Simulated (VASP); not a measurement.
# TiB (F-43m) in VASP: further runs, part 2 of 2

VASP 6.6.1. The steps go on from the part before.

## Step 4: Single point, PBE

INCAR

```
PREC = Accurate
ENCUT = 520
EDIFF = 1E-6
ISMEAR = 0
SIGMA = 0.1
LREAL = F
LASPH = T
NELM = 100
ALGO = Fast
ISIF = 2
LWAVE = F
LCHARG = F
GGA = PE
NBANDS = 14
```

KPOINTS

```
regular mesh
0
Gamma
  8 8 8
```

POSCAR

```
TiB
1.0
    0.0000000000      2.4798362119      2.4798362119
    2.4798362119      0.0000000000      2.4798362119
    2.4798362119      2.4798362119      0.0000000000
Ti B
1 1
Direct
    0.7500000000      0.7500000000      0.7500000000
    0.0000000000      0.0000000000      0.0000000000
```

Potentials or basis: VASP PAW PBE potentials, release 64 (Ti_sv, B).

Started as:

```bash
> cat potpaw_PBE.64/Ti_sv/POTCAR potpaw_PBE.64/B/POTCAR > POTCAR
> mpirun -np 1 vasp_std > vasp.out
```

OUTCAR:

```text
PREC = Accurate
   ENCUT = 520
   EDIFF = 1E-6
   ISMEAR = 0
   LREAL = F
   LASPH = T
   NELM = 100
   ISIF = 2
   GGA = PE

 ion  position               nearest neighbor table
   1  0.750  0.750  0.750-   2 2.15   2 2.15   2 2.15   2 2.15
   2  0.000  0.000  0.000-   1 2.15   1 2.15   1 2.15   1 2.15

  LATTYP: Found a face centered cubic cell.
 ALAT       =     4.9596724238

  Lattice vectors:

 A1 = (   0.0000000000,   2.4798362119,   2.4798362119)
 A2 = (   2.4798362119,   0.0000000000,   2.4798362119)
 A3 = (   2.4798362119,   2.4798362119,   0.0000000000)

Analysis of symmetry for initial positions (statically):
=====================================================================
 Subroutine PRICEL returns:
 Original cell was already a primitive cell.

 Routine SETGRP: Setting up the symmetry group for a
 face centered cubic supercell.

 Subroutine GETGRP returns: Found 24 space group operations
 (whereof 24 operations were pure point group operations)
 out of a pool of 48 trial point group operations.

The static configuration has the point symmetry T_d .

Analysis of symmetry for dynamics (positions and initial velocities):
=====================================================================
 Subroutine PRICEL returns:
 Original cell was already a primitive cell.

 Routine SETGRP: Setting up the symmetry group for a
 face centered cubic supercell.

 Subroutine GETGRP returns: Found 24 space group operations
 (whereof 24 operations were pure point group operations)
 out of a pool of 48 trial point group operations.

The dynamic configuration has the point symmetry T_d .

 Subroutine INISYM returns: Found 24 space group operations
 (whereof 24 operations are pure point group operations),
 and found     1 'primitive' translations

----------------------------------------------------------------------------------------

                                     Primitive cell

  volume of cell :      30.4999

  direct lattice vectors                    reciprocal lattice vectors
     0.000000000  2.479836212  2.479836212    -0.201626219  0.201626219  0.201626219
[... 123 lines left out ...]
 NGX is ok and might be reduce to    28
   NGX = 13   NGY = 13   NGZ = 13

 number of electron      15.0000004 magnetization

 Free energy of the ion-electron system (eV)
  ---------------------------------------------------
  ext. energy  EPLUGINS =         0.00000000
  ---------------------------------------------------
  free energy    TOTEN  =       -13.11704495 eV

  energy without entropy =      -13.10532447  energy(sigma->0) =      -13.11118471

 E-fermi :   4.5764     XC(G=0): -10.4320

 val. band max:        4.5482933407   @ k =  -0.3750   0.2500   0.1250
 cond. band min:       4.5796470604   @ k =  -0.3750   0.2500   0.0000
 fundamental gap:      0.0313537197
 Fermi energy:         4.5764314308

 k-point     1 :       0.0000    0.0000    0.0000
  band No.  band energies     occupation
      1     -51.5623      2.00000
      2     -27.7751      2.00000
      3     -27.7751      2.00000
      4     -27.7751      2.00000
      5      -3.1151      2.00000
      6       3.6324      2.00000
      7       3.6324      2.00000
      8       3.6324      2.00000
      9       6.7614      0.00000
     10       6.7614      0.00000
     11      12.7266      0.00000
     12      12.9972      0.00000
     13      12.9972      0.00000
     14      12.9972      0.00000
[... 377 lines left out ...]
      1     -51.5483      2.00000
      2     -27.8834      2.00000
      3     -27.8261      2.00000
      4     -27.8052      2.00000
      5      -0.4781      2.00000
      6       2.6762      2.00000
      7       3.6998      2.00000
      8       4.5483      1.30932
      9       6.5139      0.00000
     10       7.1228      0.00000
     11       7.7311      0.00000
     12       9.8499      0.00000
     13      10.4351      0.00000
     14      14.8131      0.00000

 [... further k-points ...]

------------------------ aborting loop because EDIFF is reached ----------------------------------------

  FORCE on cell =-STRESS in cart. coord.  units (eV):
  Direction    XX          YY          ZZ          XY          YZ          ZX
  --------------------------------------------------------------------------------------
  -------------------------------------------------------------------------------------
  Total        0.0068809      0.0068809      0.0068809      0.0000000      0.0000000      0.0000000
  in kB        0.3614570      0.3614570      0.3614570      0.0000000      0.0000000      0.0000000
  external PRESSURE =       0.3614570 kB  Pullay stress =       0.0000000 kB

 VOLUME and BASIS-vectors are now :
 -----------------------------------------------------------------------------
  energy-cutoff  :      520.00
  volume of cell :       30.50
      direct lattice vectors                 reciprocal lattice vectors
     0.000000000  2.479836212  2.479836212    -0.201626219  0.201626219  0.201626219
     2.479836212  0.000000000  2.479836212     0.201626219 -0.201626219  0.201626219
     2.479836212  2.479836212  0.000000000     0.201626219  0.201626219 -0.201626219

 POSITION                                       TOTAL-FORCE (eV/Angst)
 -----------------------------------------------------------------------------------
      3.71975      3.71975      3.71975         0.000000      0.000000     -0.000000
      0.00000      0.00000      0.00000        -0.000000      0.000000      0.000000
 -----------------------------------------------------------------------------------
    total drift:                                0.000001      0.000001      0.000001

  FREE ENERGIE OF THE ION-ELECTRON SYSTEM (eV)
  ---------------------------------------------------
  free  energy   TOTEN  =       -13.1170449480 eV

  energy  without entropy=      -13.1053244700  energy(sigma->0) =      -13.11118471
```

OSZICAR:

```text
N       E                     dE             d eps       ncg     rms          rms(c)
DAV:   1     0.117711183379E+03    0.11771E+03   -0.77699E+03   812   0.116E+03
DAV:   2    -0.525011653677E+01   -0.12296E+03   -0.11789E+03   836   0.323E+02
DAV:   3    -0.164516733337E+02   -0.11202E+02   -0.10868E+02  1384   0.843E+01
[... 20 lines left out ...]
RMM:  24    -0.131170517070E+02   -0.70300E-05   -0.46800E-05  1160   0.644E-02    0.506E-02
RMM:  25    -0.131170497352E+02    0.19717E-05   -0.14235E-05  1092   0.383E-02    0.268E-02
RMM:  26    -0.131170461153E+02    0.36200E-05   -0.90286E-06  1082   0.344E-02    0.895E-03
RMM:  27    -0.131170449302E+02    0.11850E-05   -0.46919E-06   936   0.246E-02    0.322E-03
RMM:  28    -0.131170449480E+02   -0.17747E-07   -0.45119E-07   656   0.912E-03
   1 F= -.13117045E+02 E0= -.13111185E+02  d E =-.117205E-01
```

Run time: 21 s. Hardware: 1 thread of AMD EPYC 9R45 (Zen 5), shared host; peak memory 0.12 GiB.

Results:

* Free energy: -13.1170 eV
* Pressure: 0.0 GPa
* Band gap on the k mesh: none (metal or under the smearing width)

## Step 5: Relaxation of cell and atoms, PBE

This run uses another cell than the first one, of 9.27 Å³/atom, 0.608 times its volume.

INCAR

```
SYSTEM = TiB
PREC     = Accurate       ! precision mode
ENCUT    = 600            ! plane-wave cutoff, eV
EDIFF    = 1E-6           ! SCF threshold, eV
ISMEAR   = 0              ! smearing method
SIGMA    = 0.1            ! smearing width, eV
LREAL    = .False.        ! projectors in reciprocal space
LASPH    = .True.         ! aspherical terms in the spheres
NELM     = 100            ! most SCF steps
ALGO     = Normal         ! electronic algorithm
ISIF     = 3              ! what is computed and relaxed
LWAVE    = .False.        ! write WAVECAR
LCHARG   = .False.        ! write CHGCAR
GGA      = PE             ! functional
IBRION   = 2              ! ionic algorithm
NSW      = 60             ! ionic steps
EDIFFG   = -0.04          ! ionic threshold
```

KPOINTS

```
Automatic mesh
0
Gamma
  8 8 8
  0 0 0
```

POSCAR

```
TiB
1.0
    0.0000000000      2.1010000000      2.1010000000
    2.1010000000      0.0000000000      2.1010000000
    2.1010000000      2.1010000000      0.0000000000
Ti B
1 1
Direct
    0.7500000000      0.7500000000      0.7500000000
    0.0000000000      0.0000000000      0.0000000000
```

Started as:

```bash
> cat potpaw_PBE.64/Ti_sv/POTCAR potpaw_PBE.64/B/POTCAR > POTCAR
> mpirun -np 1 vasp_std > vasp.out
```

Run time: 21 s. Hardware: 1 thread of AMD EPYC 9R45 (Zen 5), shared host; peak memory 0.11 GiB.

The run converged. Its results:

```yaml
Free_energy: -13.1068 eV
Relaxed_volume: 15.18 Å³/atom
Relaxed_cell: a = 3.501 Å, b = 3.501 Å, c = 3.501 Å, α = 60.00°, β = 60.00°, γ = 60.00°
Space_group_after_relaxing_to_0.05_Å: F-43m (No. 216)
Energy_gained_by_relaxing: 1539.7 meV/atom
Ionic_steps: 4
Pressure_after_relaxing: 0.2 GPa
Band_gap_on_the_k_mesh: none (metal or under the smearing width)
```

The path:
```
step  energy change (eV)  largest force (eV/Å)  pressure (GPa)  volume (Å³)
   1              0.0000                0.0000          119.48        18.55
   2             -2.0016                0.0000          -18.93        44.00
   3             -3.0790                0.0000           -0.67        30.64
   4             -3.0794                0.0000            0.25        30.36
```

Final structure:
```yaml
crystal:
  lattice:
    - [0.00000, 2.47591, 2.47591]
    - [2.47591, 0.00000, 2.47591]
    - [2.47591, 2.47591, 0.00000]
  atoms:
    - { symbol: Ti, position: [0.75000, 0.75000, 0.75000] }
    - { symbol: B, position: [0.00000, 0.00000, 0.00000] }
```

Levels at points of the mesh, in eV from the Fermi level:
| k point | band 4 | band 5 | band 6 | band 7 | band 8 | band 9 | band 10 | band 11 |
| --- | --- | --- | --- | --- | --- | --- | --- | --- |
| (0.00, 0.00, 0.00) | -32.34 | -7.70 | -0.95 | -0.95 | -0.95 | 2.20 | 2.20 | 8.18 |
| (0.50, 0.00, 0.00) | -32.36 | -5.42 | -2.25 | -0.51 | -0.51 | 2.59 | 2.59 | 3.26 |
| (0.50, 0.50, 0.00) | -32.39 | -4.62 | -2.75 | 0.71 | 0.89 | 0.89 | 2.89 | 3.80 |

Caveat: the volume moved by over 15 % at a fixed basis, so the end points are rough; the volume moved by +64 % from the deposited cell, more than functionals usually miss. Zero-point motion and thermal expansion aren't in these numbers.

## Step 6: The runs side by side

| task | cell | k mesh | cutoff (eV) | gap on the mesh (eV) | pressure (GPa) |
| --- | --- | --- | --- | --- | --- |
| single point | F-43m, 15.25 Å³/atom | 20 × 20 × 20 | 520 | none | 0.1 |
| relaxation of cell and atoms | relaxed | 20 × 20 × 20 | 600 | none | 0.0 |
| single point | F-43m, 15.25 Å³/atom | 8 × 8 × 8 | 520 | none | 0.0 |
| relaxation of cell and atoms | relaxed | 8 × 8 × 8 | 600 | none | 0.2 |

Alike in all rows: level PBE; potentials or basis VASP PAW PBE potentials, release 64 (Ti_sv, B); no spin polarisation; smearing gaussian 0.1 eV.

Caveats: the relaxation stopped at its first step, so nothing moved (some runs); the volume moved by over 15 % at a fixed basis, so the end points are rough (some runs); the volume moved by +64 % from the deposited cell, more than functionals usually miss (some runs).

Total energies depend on the potentials used, so only differences within one code and one set of settings carry meaning.
